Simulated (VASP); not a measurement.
## VASP inputs for HCl (strained measured structure)

INCAR

```
LCHARG = .FALSE.
ISIF = 2
IBRION = -1
NBANDS = 11
LREAL = .FALSE.
SIGMA = 0.02
LWAVE = .FALSE.
NSW = 0
LASPH = .TRUE.
EDIFF = 1E-7
GGA = PE
PREC = Accurate
ENCUT = 520
NELM = 120
ISMEAR = -1
```

KPOINTS

```
KPOINTS created by Atomic Simulation Environment
0
Gamma
10 10 10
0 0 0
```

KPOINTS_OPT

```
special points
9
Reciprocal
0.0000000000 0.0000000000 0.0000000000 1
-0.4999778090 0.0000110955 -0.4999889045 1
0.0000443811 0.5000221905 -0.4999778095 1
0.0000000000 0.3508136190 0.3508136190 1
0.0000443811 0.6492085716 -0.3507914284 1
-0.4999778090 0.2500110955 -0.2499889045 1
0.0000221905 0.5000110953 0.0000110953 1
-0.5000000000 -0.5000000000 0.0000000000 1
-0.5000000000 0.1250000000 -0.3750000000 1
```

POSCAR

```
H  Cl
 1.0000000000000000
     0.0000000000000000    3.4610167782999999    3.4019501317000000
     1.5541321423000001    0.0000000000000000    3.4019501317000000
     1.5541321423000001    3.4610167782999999    0.0000000000000000
 H   Cl
   1   1
Cartesian
  0.0000000000000000  0.0000000000000000  0.0000000000000000
  1.5541321422999999  3.4610167782999994  3.4019501316999996
```

VASP ran with the recommended PBE PAW datasets (8 valence electrons in the cell).

Task: What does this run give?

Result: gap between bands v and c 2.38 eV; least direct gap 2.72 eV; pressure -0.1 GPa.

Band v is the last that the valence electrons fill when counted band by band, and c is the next. Levels in eV from the top of v:

```
point    v−1      v     c    c+1
    Γ  -0.33  -0.23  2.86   7.14
    X  -0.65  -0.07  2.65  10.35
    M  -1.62  -0.81  2.38   8.30
    Z  -1.05  -0.98  9.49   9.63
  Z_0  -1.05  -0.98  9.49   9.63
    P  -0.45  -0.45  9.58   9.66
    N  -0.37  -0.27  8.48   9.61
```

Cost: the PBE single point behind this (2 atoms in its input) took 67 s on one MPI rank of Intel Xeon Platinum 8488C. Command: `mpirun -np 1 vasp_std`. The host was shared with other jobs, which can slow a run.
